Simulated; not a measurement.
## ReH₄NO₄: ¹⁸⁷Re NMR of the central transition

Cell: an entry of the Crystallography Open Database (COD; perhaps a calculated or model structure), its atoms then relaxed with PBE in this cell.

Space group I4_1/a:1 (No. 88); a = 6.0009, c = 12.3989 Å.

```
site  Wyckoff  site symmetry       x       y       z
  Re       4b           -4..  0.5000  0.0000  0.2500
   H      16f              1  0.9547  0.3684  0.2995
   N       4a           -4..  0.0000  0.5000  0.2500
   O      16f              1  0.7053  0.1200  0.1695
```

One atom of each set is listed; the run and its k-mesh use a cell of 20 atoms with edges of 7.51, 7.51, 7.51 Å.

Method: Kohn–Sham DFT, PBE, plane waves and PAW, scalar-relativistic, 420 eV cutoff, Γ-centred 5×5×5 k-points, Fermi–Dirac smearing 0.02 eV.

¹⁸⁷Re has I = 5/2 and Q = 2070 mb (Pyykkö 2018); at 23.5 T its Larmor frequency is ν₀ = 230.7 MHz (from the bare nuclear moment; shielding lowers the observed one by a per cent or two). Only the quadrupole interaction is simulated: positions count from each site's isotropic chemical shift, and shift anisotropy, dipolar and J coupling are left out.

Simulated pattern of one Re site (static powder, Gaussian broadening 6 kHz):

offset (kHz), height and a bar:
```
   -157.7          0 
   -151.3          1 
   -144.8         66 ####################
   -138.3        100 ##############################
   -131.8         61 ##################
   -125.3         48 ###############
   -118.8         41 ############
   -112.3         37 ###########
   -105.9         34 ##########
    -99.4         32 ##########
    -92.9         30 #########
    -86.4         29 #########
    -79.9         28 ########
    -73.4         27 ########
    -67.0         26 ########
    -60.5         26 ########
    -54.0         25 ########
    -47.5         24 #######
    -41.0         24 #######
    -34.5         24 #######
    -28.1         24 #######
    -21.6         24 #######
    -15.1         23 #######
     -8.6         24 #######
     -2.1         23 #######
      4.4         19 ######
     10.8         19 ######
     17.3         20 ######
     23.8         21 ######
     30.3         21 ######
     36.8         23 #######
     43.3         24 #######
     49.7         26 ########
     56.2         29 #########
     62.7         34 ##########
     69.2         43 #############
     75.7         71 #####################
     82.2         47 ##############
     88.6          1 
     95.1          0
```

**Question.** Which |C_Q| and η does the pattern imply?

**Answer.** The pattern spans 224 kHz before broadening and its centre of gravity is at -42.9 kHz, which fixes P_Q; the places of the horns and steps fix η. That gives P_Q = 40.6 MHz, |C_Q| = 40.6 MHz and η = 0.00. The sign of C_Q can't be read from the pattern.

An axis of threefold or higher order runs through Re, so V_zz lies along it and η is zero.

Spin–orbit coupling is left out, which by the program's warning shifts gradients at and beside heavy atoms such as Re by some per cent, and by up to a factor of two.

A run of the calculation behind this (20 atoms in its input) needed 54 s of wall time on one thread of Arm Neoverse V2. Launch command: `dft run input.yaml --threads 1 --pin off --max-ram 2560MiB --backend cpu --events-out ev --progress --plain --runs-dir out`. The host was shared, and the program was a development build.
